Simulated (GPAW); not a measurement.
# TiS2 (P-3m1) in GPAW: further runs

The runs below take TiS2 through single point, with PBE.

All numbers are computed with GPAW 26.7.0; they aren't measurements. Logs are shortened: lines on timing, memory, paths and dates and some standing lists are left out, and cuts for length are marked. The log counts tension as positive stress, the text compression.

### 1 The structure

The structure is trigonal, space group P-3m1 (No. 164). The conventional cell has a = 3.412 Å, b = 3.412 Å, c = 5.695 Å, α = 90.00°, β = 90.00°, γ = 120.00°. Around Ti (site symmetry -3m) lie 6 S at 2.43 Å. S (site symmetry 3m) has 3 Ti at 2.43 Å as nearest neighbours.

### 2 Single point, PBE

Input file run.py:

```python
from ase.dft.bandgap import bandgap
from ase.io import read, write
from ase.units import GPa
from gpaw import GPAW, PW

atoms = read('TiS2.xyz')

calc = GPAW(mode=PW(600),
            xc='PBE',
            kpts={'size': (9, 9, 5), 'gamma': True},
            occupations={'name': 'methfessel-paxton', 'order': 0, 'width': 0.024},
            nbands=24,
            convergence={'density': 1e-05, 'energy': 1e-05},
            maxiter=150,
            txt='gpaw.txt')
atoms.calc = calc
energy = atoms.get_potential_energy()
forces = atoms.get_forces()
stress = atoms.get_stress()
calc.write('gs.gpw')
write('result.traj', atoms)
print(f'Energy: {energy:.6f} eV')
print('Forces (eV/A):')
print(forces.round(4))
print('Stress (GPa):', (stress / GPa).round(3))
print('Fermi level:', round(calc.get_fermi_level(), 4), 'eV')
print(f'Gap: {bandgap(calc)[0]:.4f} eV, direct: {bandgap(calc, direct=True)[0]:.4f} eV')
```

Input file TiS2.xyz:

```xyz
3
Lattice="3.4120000000 0.0000000000 0.0000000000 -1.7060000000 2.9548786777 0.0000000000 0.0000000000 0.0000000000 5.6950000000" Properties=species:S:1:pos:R:3 pbc="T T T"
Ti     0.0000000000      0.0000000000      0.0000000000
S      1.7060000002      0.9849595591      4.2712500000
S     -0.0000000002      1.9699191186      1.4237500000
```

Potentials or basis: GPAW PAW data sets (gpaw-data 1.2.1), pw.

Launch:

```
$ OMP_NUM_THREADS=1 python run.py
```

gpaw.txt:

```text
__  _  _
 | _ |_)|_||  |
 |__||  | ||/\| - 26.7.0

Input parameters:
  mode=PW(ecut=600.0),
  convergence={'density': 1e-05, 'energy': 1e-05},
  kpts=MonkhorstPack(size=(9, 9, 5), gamma=True),
  maxiter=150,
  nbands=24,
  occupations=Occupations(name='methfessel-paxton', order=0, width=0.024),
  xc=XC(name='PBE')

Diagonalizing LCAO Hamiltonian
Converting LCAO to pw mode

            S

         S

       Ti

Atoms  # Å, Bohr magnetons
|   | symbol |         x |        y |        z |    initial magnetic moments |
|---|--------|-----------|----------|----------|-----------------------------|
| 0 |     Ti |  0.000000 | 0.000000 | 0.000000 | ( 0.0000,  0.0000,  0.0000) |
| 1 |      S |  1.706000 | 0.984960 | 4.271250 | ( 0.0000,  0.0000,  0.0000) |
| 2 |      S | -0.000000 | 1.969919 | 1.423750 | ( 0.0000,  0.0000,  0.0000) |

Unit cell  # Å
| periodic |         x |        y |        z |  lengths |     angles |
|----------|-----------|----------|----------|----------|------------|
|      yes |  3.412000 | 0.000000 | 0.000000 | 3.412000 |  90.000000 |
|      yes | -1.706000 | 2.954879 | 0.000000 | 3.412000 |  90.000000 |
|      yes |  0.000000 | 0.000000 | 5.695000 | 5.695000 | 120.000000 |

Number of symmetries: 12
Symmetry operations  # r_c * U_cc + t_c -> r_c
|    | kind |            matrix            |
|----|------|------------------------------|
|  0 |  σ   |  1, 1, 0,  0,-1, 0,  0, 0, 1 |
|  1 |  S6  |  1, 1, 0, -1, 0, 0,  0, 0,-1 |
|  2 |  E   |  1, 0, 0,  0, 1, 0,  0, 0, 1 |
|  3 |  C2  |  1, 0, 0, -1,-1, 0,  0, 0,-1 |
|  4 |  C2  |  0, 1, 0,  1, 0, 0,  0, 0,-1 |
|  5 |  C3  |  0, 1, 0, -1,-1, 0,  0, 0, 1 |
|  6 |  S6  |  0,-1, 0,  1, 1, 0,  0, 0,-1 |
|  7 |  σ   |  0,-1, 0, -1, 0, 0,  0, 0, 1 |
|  8 |  σ   | -1, 0, 0,  1, 1, 0,  0, 0, 1 |
|  9 |  i   | -1, 0, 0,  0,-1, 0,  0, 0,-1 |
| 10 |  C3  | -1,-1, 0,  1, 0, 0,  0, 0, 1 |
| 11 |  C2  | -1,-1, 0,  0, 1, 0,  0, 0,-1 |

BZ-sampling:
  Number of BZ points: 405
  Number of IBZ points: 50

  Monkhorst-Pack size: [9, 9, 5]
  Monkhorst-Pack shift: [0, 0, 0]

K-points  # in reciprocal-cell coordinates
|     |                                coordinates |     weight |
|-----|--------------------------------------------|------------|
|   0 | (  0.00000000,   0.00000000,   0.00000000) | 0.00246914 |
|   1 | (  0.00000000,   0.00000000,   0.20000000) | 0.00493827 |
|   2 | (  0.00000000,   0.00000000,   0.40000000) | 0.00493827 |
|   3 | (  0.11111111,   0.00000000,  -0.40000000) | 0.01481481 |
|   4 | (  0.11111111,   0.00000000,  -0.20000000) | 0.01481481 |
|   5 | (  0.11111111,   0.00000000,   0.00000000) | 0.01481481 |
|   6 | (  0.11111111,   0.00000000,   0.20000000) | 0.01481481 |
|   7 | (  0.11111111,   0.00000000,   0.40000000) | 0.01481481 |
|   8 | (  0.22222222,  -0.11111111,   0.00000000) | 0.01481481 |
|   9 | (  0.22222222,  -0.11111111,   0.20000000) | 0.02962963 |
| ... |                                            |            |
|  49 | (  0.44444444,   0.44444444,   0.40000000) | 0.02962963 |

Plane wave coefficients: 1943
Cutoff: 600.0 eV

Spin-components: 1 (collinear spins)
Bands:           24
Projectors:      16
Spin-degeneracy: 2
Datatype:        complex128

Parallelization:
  kpt:    1
  domain: 1
  band:   1

Density:
  Valence electrons: 24.0
  Components: 1
  Grid points: [20 20 35]
  Charge: 0.0  # |e|

Potential:
  Grid points: [20 20 35]

species:
  Ti:
    name:    Titanium
    Z:       22.0
    valence: 12
    core:    10
    charge:  0.0  # [|e|]
    compensation charges:
      type: gauss
      rc: 0.38  # [Å]
      lmax: 2
    cutoffs:
      filter: 2.23  # [Å]
      core: 1.02  # [Å]
    projectors
    | kind |    occ | energy [eV] | rcut [Å] |
    |------|--------|-------------|----------|
    |   3s |  2.000 |     -62.623 |    1.270 |
    |   4s |  2.000 |      -4.466 |    1.270 |
    |   3p |  6.000 |     -38.862 |    1.058 |
    |   4p |  0.000 |      -1.466 |    1.058 |
    |   3d |  2.000 |      -4.258 |    1.058 |
    |    d |        |      22.953 |    1.058 |

    Using partial waves for Ti as LCAO basis

  S:
    name:    Sulfur
    Z:       16.0
    valence: 6
    core:    10
    charge:  0.0  # [|e|]
    compensation charges:
      type: gauss
      rc: 0.24  # [Å]
      lmax: 2
    cutoffs:
      filter: 1.77  # [Å]
      core: 1.66  # [Å]
    projectors
    | kind |    occ | energy [eV] | rcut [Å] |
    |------|--------|-------------|----------|
    |   3s |  2.000 |     -17.254 |    0.974 |
    |   3p |  4.000 |      -7.008 |    0.979 |
    |    s |        |       9.957 |    0.974 |
    |    p |        |      20.203 |    0.979 |
    |    d |        |       0.000 |    0.900 |

    Using partial waves for S as LCAO basis

Reference energy: -44939.254077  # eV

eigensolver:
  PPCG
  Converge bands: occupied
  niter=2

density mixing:
  MSR1-Mixer
  Pratt-step length: 0.05
  Maximum mixing coefficient: 0.75
  Old densities: 10
  SVD Regularization: 0.005
  Good broyden scale: 1.0
  Trust region scale: 1.0
  Backstep threshold: 4.0
  History deletion threshold: 6.0
  Fourier metric: weight=20.0, sigma=0.015

occupation numbers:
  Methfessel-Paxton:
    width: 0.0240  # eV
    order: 0

poisson solver:
  ecut: 4800.0  # eV

xc functional:
  name: PBE with 2 nearest neighbor stencil

convergence criteria:
- Maximum integral of absolute [dens]ity change: 1e-05 electrons / valence electron
- Maximum [total energy] change in last 3 cyles: 1e-05 eV / valence electron
- Maximum integral of absolute [eigenst]ate change: 4e-08 eV^2 / valence electron
maximum number of iterations: 150

SCF iterations
|iter     | |      energy | eigst |  dens |
|---------|-|-------------|-------|-------|
|iter:   1| |  -19.530511 | +0.10 |       |
|iter:   2| |  -19.262550 | -2.01 | -1.04 |
|iter:   3| |  -18.705028 | -1.52 | -1.11 |
|iter:   4| |  -18.713103 | -2.87 | -1.55 |
|iter:   5| |  -18.727398 | -3.23 | -1.79 |
|iter:   6| |  -18.718940 | -3.57 | -2.03 |
|iter:   7| |  -18.718775 | -4.97 | -2.77 |
|iter:   8| |  -18.718767c| -5.94 | -3.43 |
|iter:   9| |  -18.718769c| -7.21 | -3.84 |
|iter:  10| |  -18.718769c| -8.17c| -4.50 |
|iter:  11| |  -18.718769c| -8.61c| -5.34c|

Converged in 11 steps
Energy contributions relative to reference atoms: (reference = -44939.254077)

Energy contributions:
  Kinetic:          19.301823
  Coulomb:         -21.940030
  Zero:              0.274580
  External:          0.000000
  Xc:              -16.354999
  Entropy:          -0.000284
  Spinorbit:         0.000000
  ----------------------------
  Free energy:     -18.718911
  Extrapolated:    -18.718769

dipole moment: (-5.456500, -9.450936, -18.214988)  # |e|*Ang

Fermi level: 5.854
Eigenvalues  # (at kpt = [0.000, 0.000, 0.000])
| band index |      eig [eV] | occ [0-2] |
|------------|---------------|-----------|
|          0 |       -51.792 |     2.000 |
|        ... |               |           |
|          2 |       -27.983 |     2.000 |
|          3 |       -27.983 |     2.000 |
|          4 |        -7.897 |     2.000 |
|          5 |        -6.219 |     2.000 |
|          6 |         0.532 |     2.000 |
|          7 |         3.090 |     2.000 |
|          8 |         3.090 |     2.000 |
|          9 |         5.831 |     1.823 |
|         10 |         5.923 |     0.000 |
|         11 |         5.923 |     0.000 |
|         12 |         6.350 |     0.000 |
|         13 |         6.350 |     0.000 |
|         14 |         6.766 |     0.000 |
|         15 |         9.297 |     0.000 |
|         16 |         9.297 |     0.000 |
|         17 |        11.909 |     0.000 |
|        ... |               |           |
|         23 |        18.261 |     0.000 |

No gap
No difference between direct/indirect transitions

Forces  # eV/Ang
|        x |        y |        z |
|----------|----------|----------|
|  0.00000 |  0.00000 |  0.00000 |  # Ti   0
| -0.00000 | -0.00000 |  0.09593 |  # S    1
|  0.00000 |  0.00000 | -0.09593 |  # S    2

Stress tensor  # eV/Ang^3
|         x |         y |         z |
|-----------|-----------|-----------|
| -0.000177 |  0.000000 |  0.000000 |
|  0.000000 | -0.000177 |  0.000000 |
|  0.000000 |  0.000000 | -0.007003 |

# Writing to gs.gpw (mode='')
```

Wall time 41 s (1 thread of Arm Neoverse V1, shared host); peak memory 0.2 GiB.

Results:

* Free energy: -18.7189 eV
* Pressure: 0.4 GPa
* Largest force: 0.096 eV/Å
* Band gap on the k mesh: none (metal or under the smearing width)

Forces in eV/Å, atoms in the order of the input:
```
Ti   0.000  0.000  0.000
S    0.000  0.000  0.096
S    0.000  0.000 -0.096
```

Stress tensor (GPa, compression positive):
```
0.03 0.00 0.00
0.00 0.03 0.00
0.00 0.00 1.12
```

Levels at points of the mesh, in eV from the Fermi level:
| k point | band 8 | band 9 | band 10 | band 11 | band 12 | band 13 | band 14 | band 15 | band 16 | band 17 |
| --- | --- | --- | --- | --- | --- | --- | --- | --- | --- | --- |
| (0.00, 0.00, 0.00) | -2.76 | -2.76 | -0.02 | 0.07 | 0.07 | 0.50 | 0.50 | 0.91 | 3.44 | 3.44 |

### 3 Single point, PBE

run.py: that of step 2 with these lines changed.

```diff
@@ -1,3 +1,4 @@
+from ase import Atoms
 from ase.dft.bandgap import bandgap
-from ase.io import read, write
+from ase.io import write
 from ase.units import GPa
@@ -5,3 +6,10 @@
 
-atoms = read('TiS2.xyz')
+atoms = Atoms(['Ti', 'S', 'S'],
+              cell=[[3.412, 0.0, 0.0],
+                    [-1.706, 2.9548786777, 0.0],
+                    [0.0, 0.0, 5.695]],
+              scaled_positions=[[0.0, 0.0, 0.0],
+                                [0.6666666667, 0.3333333333, 0.75],
+                                [0.3333333333, 0.6666666667, 0.25]],
+              pbc=True)
 
@@ -10,3 +18,3 @@
             kpts={'size': (9, 9, 5), 'gamma': True},
-            occupations={'name': 'methfessel-paxton', 'order': 0, 'width': 0.024},
+            occupations={'name': 'methfessel-paxton', 'order': 0, 'width': 0.025},
             nbands=24,
```

Potentials or basis: GPAW PAW data sets (gpaw-data 1.2.1), pw.

Launch:

```
$ OMP_NUM_THREADS=1 python run.py
```

Wall time 41 s (1 thread of Arm Neoverse V1, shared host); peak memory 0.2 GiB.

The run converged. Its results:

```
Free energy            : -18.7189 eV
Pressure               : 0.4 GPa
Largest force          : 0.096 eV/Å
Band gap on the k mesh : none (metal or under the smearing width)
```

Forces in eV/Å, atoms in the order of the input:
```
Ti   0.000  0.000  0.000
S    0.000  0.000  0.096
S    0.000  0.000 -0.096
```

Stress tensor (GPa, compression positive):
```
0.03 0.00 0.00
0.00 0.03 0.00
0.00 0.00 1.12
```

Levels at points of the mesh, in eV from the Fermi level:
| k point | band 10 | band 11 | band 12 | band 13 | band 14 | band 15 |
| --- | --- | --- | --- | --- | --- | --- |
| (0.00, 0.00, 0.00) | -0.02 | 0.07 | 0.07 | 0.50 | 0.50 | 0.91 |
